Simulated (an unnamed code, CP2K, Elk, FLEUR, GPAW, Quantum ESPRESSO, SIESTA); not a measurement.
## Te: programs and potentials compared

```
Te
1.0
     4.45400    0.00000    0.00000
    -2.22700    3.85728    0.00000
     0.00000    0.00000    5.92400
Te
3
Direct
  0.73100 0.73100 0.00000
  0.00000 0.26900 0.66667
  0.26900 0.00000 0.33333
```

Alike in all runs: task band structure; functional PBEsol; k mesh 7 × 7 × 5; occupations fermi-dirac, width 0.05 eV; no spin polarisation; no spin-orbit coupling. Pressure is positive in compression and, in plane waves, holds the error of the finite cutoff, which the unnamed code's Pulay term estimates and takes out. Gaps are the smaller of the mesh's and the band path's.

| program and potentials | plane-wave cutoff (eV) | notes | band gap (eV) | pressure (GPa) | largest force (eV/Å) |
| --- | --- | --- | --- | --- | --- |
| unnamed code, PAW datasets made for the crystal | 140 | 6 valence electrons an atom on average | 0.14 | -0.94 | 0.100 |
| FLEUR, all-electron, FLAPW | - | - | 0.15 | - | - |
| Elk, all-electron APW+lo | - | - | ? | - | ? |
| CP2K, POTENTIAL_UZH Te GTH-PBE-q6; TZVP-MOLOPT-PBE-GTH basis | - | atomic basis; potentials made for PBE; 6 valence electrons an atom on average | 0.10 | 0.74 | 0.457 |
| SIESTA, files PseudoDojo sr-pbesol-0.4.1-standard, DZP (energy shift 0.003 Ry; two zetas on semicore shells) | - | atomic basis; 16 valence electrons an atom on average | 0.06 | 0.39 | 0.582 |
| Quantum ESPRESSO, PseudoDojo 0.4.1 SR PBEsol standard | 1088 | 16 valence electrons an atom on average | 0.14 | -0.83 | 0.153 |
| Quantum ESPRESSO, GBRV 1.5 PBEsol | 612 | 6 valence electrons an atom on average | 0.15 | -0.97 | 0.196 |
| unnamed code, all-electron LAPW, scalar-relativistic | - | - | 0.14 | -0.94 | 0.099 |
| GPAW, PAW data sets generated for this functional | 600 | 6 valence electrons an atom on average | 0.13 | -1.33 | 0.066 |

Q: Estimate from the other rows what the run with Elk, all-electron APW+lo gave.

A: Band gap 0.12 eV; largest force 0.158 eV/Å. The other rows, which needn't bracket it: band gap 0.06 to 0.15; pressure -1.33 to 0.74; largest force 0.066 to 0.582.

Wall time of the runs with 3 atoms in the input: PBEsol band structure in the unnamed code (2 runs), 11 to 41 s each on 2 threads. They ran on various AMD EPYC and Arm Neoverse processors. Each time covers all that its run computed. The hosts were shared, so the times are rough. The unnamed code was a development build. Quantum ESPRESSO was version 7.5.
